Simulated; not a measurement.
# Does relaxation matter for the field gradients of LiH₂N?

Start: a Materials Project structure (computed, not necessarily an observed phase).

Space group Fddd:1 (No. 70); a = 6.8518, b = 6.9089, c = 10.7267 Å.

| site | Wyckoff | site symmetry | x | y | z |
| --- | --- | --- | --- | --- | --- |
| Li | 16g | ..2 | 0.5000 | 0.5000 | 0.6175 |
| H | 32h | 1 | 0.5977 | 0.8330 | 0.4592 |
| N | 16f | .2. | 0.5000 | 0.7395 | 0.5000 |

One atom of each set is listed; the run and its k-mesh use a cell of 16 atoms with edges of 6.38, 6.36, 4.87 Å.

Method: Kohn–Sham DFT, PBE, plane waves and PAW, scalar-relativistic, 420 eV cutoff, Γ-centred 6×6×6 k-points, Fermi–Dirac smearing 0.02 eV.

The largest force at the start is 0.16 eV/Å. Relaxing the ions at fixed cell moves them by 0.045 Å at most (atom 10, H) and 0.037 Å rms.

```
site  moved (Å)                       first shell before                        first shell after  V_zz before (10²¹ V/m²)  η before
  Li      0.004  4 N at 2.08–2.23 Å; also 2 Li at 2.44 Å  4 N at 2.05–2.23 Å; also 2 Li at 2.44 Å                    0.088      0.56
   H      0.045                            1 N at 1.03 Å                            1 N at 1.03 Å                     3.63      0.09
   N      0.039       2 H at 1.03 Å, 4 Li at 2.08–2.23 Å       2 H at 1.03 Å, 4 Li at 2.05–2.23 Å                    -6.48      0.90
```

**Question.** What are V_zz and η after the relaxation?

**Answer.** 

```tsv
site	V_zz after	η after	change of V_zz
Li	0.11	0.35	+0.03
H	3.66	0.09	+0.03
N	-6.56	0.91	-0.08
```

The largest change of V_zz is on N, from -6.48 to -6.56. In per cent, |V_zz| changes by +1 on H, +1 on N (all sites that start above 0.5).

With these PAW files V_zz is typically within 2 to 3 % of all-electron values, but misses above 10 % occur on Li.

Cost: of two timed runs behind this (inputs of 16 atoms), the shorter needed 14 s of wall time and the longer 48 s, on one thread of Arm Neoverse V2. Launch command: `dft run input.yaml --threads 1 --pin off --max-ram 2560MiB --backend cpu --events-out ev --progress --plain --runs-dir out`. The hosts were shared, and the program was a development build.
